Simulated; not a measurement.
# GdNi (Cmcm): a series of runs, part 2 of 2

The steps go on from the part before.

## Step 4: Single point, PBE, collinear spin, ferromagnetic start

Contents of input.yaml:

```yaml
crystal:
  lattice:
    - [1.889, -5.1825, 0.0]
    - [1.889, 5.1825, 0.0]
    - [0.0, 0.0, 4.221]
  atoms:
    - { symbol: Gd, position: [0.14, 0.86, 0.75], spin: 7.0 }
    - { symbol: Gd, position: [0.86, 0.14, 0.25], spin: 7.0 }
    - { symbol: Ni, position: [0.428, 0.572, 0.75], spin: 1.0 }
    - { symbol: Ni, position: [0.572, 0.428, 0.25], spin: 1.0 }
hamiltonian:
  xc: pbe
  pseudopotentials: { kind: paw }
magnetization:
  spin_polarized: true
kpoints:
  mp_grid: { grid: [8, 8, 6] }
scf:
  occupations: { method: gaussian, width: 0.019 }
output:
  forces: true
  stress: true
  eigenvalues: true
```

Potentials or basis: built-in PAW.

Command:

```sh
$ dft run input.yaml --threads 2 --pin off --max-ram 5632MiB --backend cpu --events-out ev --progress --plain --runs-dir out
```

What it wrote:

```text
Warning: RAYON_NUM_THREADS=2 ignored (pool sized by the plan → 2); use --threads N
Engine: dft, aarch64-unknown-linux-gnu
Pseudopotentials: kind: paw
Pseudopotential: Gd, paw, valence charge 18, recommended cutoff 420 eV (normal), Gd.paw
Pseudopotential: Ni, paw, valence charge 18, recommended cutoff 420 eV (normal), Ni.paw
Functional definition: PBE
  parameter kappa = 0.804
  parameter beta = 0.06672455060314922
  exchange = pbe_x(kappa = kappa, mu = beta*pi^2/3)
  correlation = pbe_c(beta = beta)
[... 63 lines left out ...]
  atom   2  Gd     0.00000000    -0.12368196     0.00000000
  atom   3  Ni     0.00000000    -0.02364314     0.00000000
  atom   4  Ni     0.00000000     0.02364314     0.00000000
  max |Σ_I F_I| component: 3.47e-18 eV/Å
--- Stress (GPa, compression-positive) ---
        0.096279       0.000000       0.000000
        0.000000      -0.207822       0.000000
        0.000000       0.000000      -0.377998
  P = ⅓ Tr σ = -0.1632 GPa (-1.632 kbar)
--- Band table (eV; the first three rows and the last of 168) ---
  k-point 0 ↑: bands = ["-88.2834", "-88.2767", "-48.7138", "-48.7014", "-48.6804", "-48.6789", "-48.6718", "-48.6650", "-30.2469", "-30.1859", "-7.9434", "-7.7799", "-7.5869", "-7.4910", "-7.4832", "-7.4621", "8.2550", "10.1909", "10.1960", "10.2072", "10.2161", "10.2229", "10.2364", "10.2471", "10.2521", "10.2692", "10.2748", "10.2854", "10.2928", "10.2933", "10.3040", "11.3275", "11.7487", "12.0544", "12.1203", "12.4323", "12.8814", "13.1779", "13.2843", "13.2952", "13.3819", "13.5483", "15.4296", "15.5141", "15.5841", "16.4292", "16.6592", "16.9363", "17.7492", "18.1712", "19.0277", "19.4088", "19.8141"]
  k-point 1 ↑: bands = ["-88.2830", "-88.2772", "-48.7136", "-48.7028", "-48.6787", "-48.6784", "-48.6722", "-48.6655", "-30.2421", "-30.1893", "-7.9109", "-7.7851", "-7.5798", "-7.5282", "-7.4967", "-7.4923", "8.5799", "10.1902", "10.1950", "10.2035", "10.2166", "10.2299", "10.2356", "10.2462", "10.2552", "10.2670", "10.2857", "10.2897", "10.2923", "10.2954", "10.3002", "11.4045", "11.6675", "12.1751", "12.4740", "12.4867", "12.7775", "12.9896", "13.2554", "13.3765", "13.4495", "13.5395", "14.9931", "15.5161", "15.5839", "15.9908", "16.2756", "16.7522", "17.5613", "18.8921", "19.0143", "19.2902", "20.1193"]
  k-point 2 ↑: bands = ["-88.2818", "-88.2784", "-48.7126", "-48.7062", "-48.6771", "-48.6747", "-48.6735", "-48.6671", "-30.2296", "-30.1991", "-7.8237", "-7.7823", "-7.6294", "-7.5756", "-7.5607", "-7.5127", "9.4577", "10.1809", "10.1956", "10.2192", "10.2206", "10.2264", "10.2411", "10.2621", "10.2632", "10.2667", "10.2688", "10.2823", "10.2866", "10.3156", "10.3192", "11.4121", "11.6823", "12.3230", "12.5464", "12.6390", "12.7180", "12.8317", "13.1940", "13.4911", "13.5443", "13.9167", "14.0036", "15.3613", "15.4716", "15.6444", "15.8003", "16.1849", "17.7658", "18.8261", "19.3941", "19.6496", "20.7764"]
  k-point 83 ↓: bands = ["-88.3293", "-88.3293", "-48.7629", "-48.7629", "-48.7226", "-48.7226", "-48.7151", "-48.7151", "-27.1149", "-27.1149", "-5.7886", "-5.7886", "-5.2422", "-5.2422", "-5.1461", "-5.1461", "11.6189", "11.6189", "12.2937", "12.2937", "12.5229", "12.5229", "12.5746", "12.5746", "13.0521", "13.0521", "13.2668", "13.2668", "14.2908", "14.2908", "15.3814", "15.3814", "15.3895", "15.3895", "15.4639", "15.4639", "15.4653", "15.4653", "15.5388", "15.5388", "15.6134", "15.6134", "15.6163", "15.6163", "17.1660", "17.1660", "17.4576", "17.4576", "19.0571", "19.0571", "19.2135", "19.2135", "20.7781"]
```

It took 41 s on 2 threads of Arm Neoverse V1, shared host; peak memory 0.81 GiB.

Results:

- Free energy: -30345.5295 eV
- Pressure: -0.2 GPa
- Largest force: 0.124 eV/Å
- Band gap on the k mesh: none (metal or under the smearing width)
- Net moment: 14.48 μB per cell
- Absolute moment: 14.64 μB per cell
- Site moments: Gd +7.00; Ni -0.03 μB

Forces on the atoms (eV/Å):
```
Gd   0.000  0.124  0.000
Gd   0.000 -0.124  0.000
Ni   0.000 -0.024  0.000
Ni   0.000  0.024  0.000
```

Levels at points of the mesh, in eV from the Fermi level:
Spin up:
```csv
k point,band 39,band 40,band 41,band 42,band 43,band 44,band 45,band 46,band 47,band 48
"(0.00, 0.00, 0.00)",-1.34,-1.33,-1.24,-1.08,0.80,0.89,0.96,1.80,2.03,2.31
"(0.00, 0.00, -0.50)",-1.29,-1.29,-1.12,-1.12,0.29,0.29,0.92,0.92,1.01,1.01
"(0.00, -0.50, 0.00)",-1.39,-1.22,-1.12,-1.09,-0.53,-0.40,0.37,0.59,1.52,2.41
"(0.00, -0.50, -0.50)",-1.32,-1.32,-1.05,-1.05,0.11,0.11,0.52,0.52,0.90,0.90
"(-0.50, -0.50, 0.00)",-1.45,-1.34,-1.29,-1.19,0.28,0.80,0.94,1.97,2.20,2.31
"(-0.50, -0.50, -0.50)",-1.68,-1.68,-1.32,-1.32,-0.39,-0.39,1.83,1.83,2.00,2.00
```
Spin down:
```csv
k point,band 26,band 27,band 28,band 29,band 30,band 31,band 32,band 33
"(0.00, 0.00, 0.00)",-1.30,-1.24,-1.24,0.52,0.62,0.66,0.75,0.82
"(0.00, 0.00, -0.50)",-1.36,-1.13,-1.13,0.39,0.39,0.73,0.73,0.82
"(0.00, -0.50, 0.00)",-1.21,-1.18,-1.16,-0.27,0.05,0.13,0.50,0.75
"(0.00, -0.50, -0.50)",-1.34,-1.04,-1.04,0.34,0.34,0.58,0.58,0.81
"(-0.50, -0.50, 0.00)",-1.36,-1.33,-1.26,0.47,0.54,0.60,0.74,0.74
"(-0.50, -0.50, -0.50)",-1.57,-1.36,-1.36,-0.34,-0.34,0.76,0.76,0.76
```

Caveat: spin-orbit coupling is left out, which moves the levels of the heavy elements; without U or exact exchange the f levels are misplaced, which can shift volumes. The state reached can hang on the start; a lower one may exist.

## Step 5: Summary

```tsv
smearing	gap on the mesh (eV)	pressure (GPa)	moment (μB)	largest force (eV/Å)
gaussian 0.017 eV	none	-0.2	14.48	0.12
gaussian 0.018 eV	none	-0.2	14.48	0.12
gaussian 0.019 eV	none	-0.2	14.48	0.12
```

Alike in all rows: task single point; level PBE; potentials or basis built-in PAW; spin collinear, ferromagnetic start; cell as given; k mesh 8 × 8 × 6; cutoff (eV) 420.

Every run on the cell as given and a fine mesh finds a metal.

Caveats: spin-orbit coupling is left out, which moves the levels of the heavy elements; without U or exact exchange the f levels are misplaced, which can shift volumes.

Total energies depend on the potentials used, so only differences within one code and one set of settings carry meaning.
